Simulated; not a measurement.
Sn$_{2}$Ir (Fm-3m)

These are results of an electronic-structure code, DFT PBE, scalar-relativistic, plane waves, PAW, not measurements.

Cutoff 420 eV; k points 12×12×12 on the computed 3-atom cell (Γ-centred); Gaussian smearing, width 0.10 eV; no spin polarisation.

The structure is relaxed at this level of theory with its symmetry kept. Whether it is the stable form of this composition wasn't checked.

```cif
data_structure
_symmetry_space_group_name_H-M 'Fm-3m'
_symmetry_Int_Tables_number 225
_cell_length_a 6.4361
_cell_length_b 6.4361
_cell_length_c 6.4361
_cell_angle_alpha 90.000
_cell_angle_beta 90.000
_cell_angle_gamma 90.000
_cell_volume 266.60
loop_
_atom_site_label
_atom_site_type_symbol
_atom_site_symmetry_multiplicity
_atom_site_Wyckoff_symbol
_atom_site_fract_x
_atom_site_fract_y
_atom_site_fract_z
_atom_site_occupancy
Sn1 Sn 8 c 0.25000 0.75000 0.75000 1
Ir1 Ir 4 a 0.00000 0.00000 0.00000 1
```

Question: Formation energy from the elements' standard states (uncorrected)?

Answer: -0.266 eV/atom.

Question: Density of states at the Fermi level?

Answer: 1.50 states/eV per cell.

Question: Löwdin character within 0.5 eV of the Fermi level?

Answer: Sn 5p 52 %, Ir 5d 31 %, Sn 5s 9 %, unprojected 6 %.

Question: Bulk modulus?

Answer: 110 GPa.

Question: Its pressure derivative?

Answer: 5.1.

Question: Bader charges (e)?

Answer: Sn (2 in the cell) 0.65, Ir (1 in the cell) -1.29.

Spin-orbit coupling is left out, which matters for the bands of heavy elements.

Run times: 11 of the runs behind this took 5.6 to 47 s of wall time each (median 7.3 s), on 1 to 2 threads of Arm Neoverse V1 (where recorded). Among them: PBE single point (8 runs), 5.6 to 47 s each on one thread; PBE cell relaxation, 40 s on one thread. Each time covers all that its run computed. Some hosts were shared, so the times are rough. The program was a development build.
